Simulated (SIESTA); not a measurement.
The system is NbAs2.

```
Nb As
1.0
     4.68400   -1.69800    0.00000
     4.68400    1.69800    0.00000
    -3.83093    0.00000    6.79326
Nb As
2 4
Direct
  0.84260 0.84260 0.80350
  0.15740 0.15740 0.19650
  0.14000 0.14000 0.52800
  0.86000 0.86000 0.47200
  0.59410 0.59410 0.89160
  0.40590 0.40590 0.10840
```

```yaml
Program: SIESTA 5.4.2
Task: single point
Functional: PBEsol
Potentials_or_basis: PseudoDojo 0.4 standard (PBEsol files)
Basis: DZP (energy shift 0.003 Ry; two zetas on semicore shells)
Grid_cutoff: 800 Ry
Energy_shift: 0.003 Ry
k_mesh: 9 × 9 × 4
Occupations: fermi-dirac, width 0.05 eV
Spin: no spin polarisation
```

On this cell: pressure 0.1 GPa; largest force 0.204 eV/Å; band gap on the k mesh none (metal or under the smearing width).

The same run follows on a disturbed copy (atoms moved at random, drawn with an rms of 0.05 Å):

```
Nb As
1.0
     4.68400   -1.69800    0.00000
     4.68400    1.69800    0.00000
    -3.83093    0.00000    6.79326
Nb As
2 4
Direct
  0.84521 0.83869 0.80140
  0.14217 0.16487 0.19304
  0.13840 0.13766 0.53146
  0.86707 0.86240 0.47711
  0.59029 0.60320 0.89692
  0.41335 0.40143 0.10442
```

Question: What does the disturbed cell give?

Answer: The energy (extrapolated to zero smearing) moves by +17.3 meV/atom; pressure 0.8 GPa; largest force 1.294 eV/Å; band gap on the k mesh none (metal or under the smearing width).

Forces in eV/Å, atoms in the order of the input:
```
Nb  -0.063  0.210  0.166
Nb   0.680 -0.582  0.934
As   0.681 -0.018 -0.240
As  -0.767  0.147 -0.677
As   0.256 -0.069 -0.484
As  -0.788  0.311  0.301
```

Stress tensor (GPa, compression positive):
```
 2.51 -0.42 -0.26
-0.42 -0.67  0.03
-0.26  0.03  0.60
```

Caveats: the basis of atomic orbitals isn't converged, which shifts pressures, moduli and gaps.

Timing: of two timed runs behind this (PBEsol single point; inputs of 6 atoms), the shorter took 3.9 min of wall time and the longer 4.4 min, on one thread of Intel Xeon 6975P-C (Granite Rapids). Launch command of the longer: `siesta < NbAs2.fdf > NbAs2.out 2>&1`. The hosts were shared with other jobs.
